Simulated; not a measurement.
ZrPt$_{3}$, DFT, LDA, all-electron PAW with datasets made for the crystal, scalar-relativistic, run on 1 thread of Arm Neoverse V2 on a shared host.

The geometry is COD entry 1522858, unchecked; take it as a test cell. The listed cell was then made from it by scaling, straining or moving an atom.

Command: `dft run input.yaml --threads 1 --pin off --max-ram 4096MiB --backend cpu --events-out ev --progress --plain --runs-dir out`

```yaml
crystal:
  lattice:
    - [3.9102, 0.0, 0.0]
    - [0.0, 3.9102, 0.0]
    - [0.0, 0.0, 3.99]
  atoms:
    - { symbol: Zr, position: [0.0, 0.0, 0.0] }
    - { symbol: Pt, position: [0.0, 0.5, 0.5] }
    - { symbol: Pt, position: [0.5, 0.0, 0.5] }
    - { symbol: Pt, position: [0.5, 0.5, 0.0] }
kpoints:
  mp_grid: { grid: [9, 9, 9] }
scf:
  occupations: { method: fermi_dirac, width: 0.08 }
hamiltonian:
  xc: lda
  pseudopotentials: { kind: all_electron, datasets: crystal }
output:
  forces: true
  stress: true
  eigenvalues: true
  efg: { contact_densities: true }
```

**Question.** How large is the problem that the program sets up?

**Answer.** 75 irreducible k-points, 595 plane waves at Γ, 41 bands.

**Question.** About how long does it take, and how much memory does it use?

**Answer.** 47 s of wall time for 12 SCF iterations, with a peak of 1 GiB. Times on shared machines scatter by tens of per cent.

**Question.** And the same cell and mesh by PAW (frozen-core files), asked for forces, stress, eigenvalues, efg, on the same hardware?

**Answer.** 12 s, peak memory 0.47 GiB.
